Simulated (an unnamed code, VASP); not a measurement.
RbCl: VASP beside the unnamed code

```
CELL_PARAMETERS angstrom
3.88642 0.00000 0.00000
0.00000 3.88642 0.00000
0.00000 0.00000 3.88642
ATOMIC_POSITIONS crystal
Rb 0.00000 0.00000 0.00000
Cl 0.50000 0.50000 0.50000
```

Measurements of this composition are mostly on another form, of space group No. 225.

Alike in both runs: task relaxation of cell and atoms; functional PBEsol; k mesh 6 × 6 × 6; occupations gaussian, width 0.02 eV; no spin polarisation.

|  | VASP | unnamed code |
| --- | --- | --- |
| version | VASP 6.6.1 | unnamed code |
| potentials or method | VASP PAW PBE potentials, release 64 (Rb_sv, Cl) | scalar-relativistic, plane waves, PAW |
| plane-wave cutoff (eV) | 600 | 420 |
| valence electrons in the cell | 16 | 16 |

```csv
,VASP,unnamed code,unnamed code less VASP
"gap on the k mesh at the Fermi level, each at its own relaxed structure (eV)",4.92,4.94,+0.020
relaxed volume (Å³/atom),29.46,29.35,-0.114
relaxed cell length with the largest relative difference (Å),3.891,3.886,-0.0050
```

Caveats: the PAW data sets were made with another functional, which shifts forces and pressure a little (VASP). A k mesh can miss the band edges. Zero-point motion and thermal expansion aren't in these numbers.
